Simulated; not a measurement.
## InPd: the effect of functional

The system is InPd.

```
CELL_PARAMETERS angstrom
3.27188 0.00000 0.00000
0.00000 3.27188 0.00000
0.00000 0.00000 3.27188
ATOMIC_POSITIONS crystal
In 0.00000 0.00000 0.00000
Pd 0.50000 0.50000 0.50000
```

The cell comes from a database or a generator and needn't be the stable form of this composition.

Alike in all runs:

```yaml
Program: an electronic-structure code
Task: band structure
Potentials_or_basis: all-electron LAPW, scalar-relativistic
Cutoff: 250 eV (chosen from the basis error)
Basis_error_allowed: 0.001 eV/atom
k_mesh: 8 × 8 × 8
Occupations: fermi-dirac, width 0.05 eV
Spin: no spin polarisation
```

```tsv
functional	pressure (GPa)
PBEsol	?
LDA	-7.0
r2SCAN	-0.5
```

What does the run with functional PBEsol give?

Pressure -3.0 GPa.

Runs at the PBE level aren't shown here.

Timing: 3 timed runs behind this (inputs of 2 atoms) took 18 to 23 s of wall time each, on one thread of Arm Neoverse V1. The hosts were shared, and the program was a development build.
